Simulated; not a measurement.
## Sr₃Mg: what symmetry allows forces and stress to be

```
CELL_PARAMETERS angstrom
-0.14080 4.51053 4.50186
4.23941 -0.14080 4.50186
4.09861 4.36972 0.00000
ATOMIC_POSITIONS crystal
Sr 0.51005 0.48995 0.51469
Sr 0.73085 0.74345 0.74416
Sr 0.25655 0.26915 0.21846
Mg 0.00255 0.99745 0.02268
```

Computed with DFT PBE, scalar-relativistic, plane waves, PAW.

Cutoff 420 eV; k points 8×8×8 on the computed 4-atom cell (Γ-centred); Gaussian smearing, width 0.10 eV; no spin polarisation.

This distorted cell has space group Cm, with 2 operations.

Q: Without a calculation: in which directions can each atom feel a force?

A: A force must be left unchanged by every operation that keeps its atom in place, so it lies in the space that those operations leave fixed. Atoms that the group maps onto each other feel forces of one size.
| atom | site symmetry | operations at the site | equivalent to atom | allowed force (Cartesian) |
| --- | --- | --- | --- | --- |
| Sr1 | m | 2 | 1 | in the plane normal to (0.00, 0.00, 1.00) |
| Sr2 | 1 | 1 | 2 | any direction |
| Sr3 | 1 | 1 | 2 | any direction |
| Mg4 | m | 2 | 4 | in the plane normal to (0.00, 0.00, 1.00) |

That leaves 7 independent force components of 12, tied by 2 conditions that the forces sum to zero, so 5 remain. A relaxation in this cell that keeps the symmetry moves the atoms in these directions alone.

Q: And the stress tensor?

A: It must be invariant under the point group, which leaves 4 independent components: yz, xz vanish.

Q: Do the computed values obey this?

A: Yes. Forces (eV/Å):
```
Sr1 -0.356 -0.646  0.000
Sr2  0.250  0.452  0.453
Sr3  0.250  0.452 -0.453
Mg4 -0.144 -0.258  0.000
```

Stress (GPa, compression positive, xx yy zz yz xz xy): 0.97 0.39 0.91 0.00 0.00 1.66. The program imposes the same operations on density, forces and stress, so this confirms the analysis and is no independent test of the calculation.

Time and hardware: the PBE single point behind this (4 atoms in its input) needed 2 min (wall time) on one thread (processor not recorded). Command: `dft run input.yaml --threads 1 --pin off --max-ram 1331MiB --backend cpu --events-out ev --progress --plain --runs-dir out`. The program was a development build.
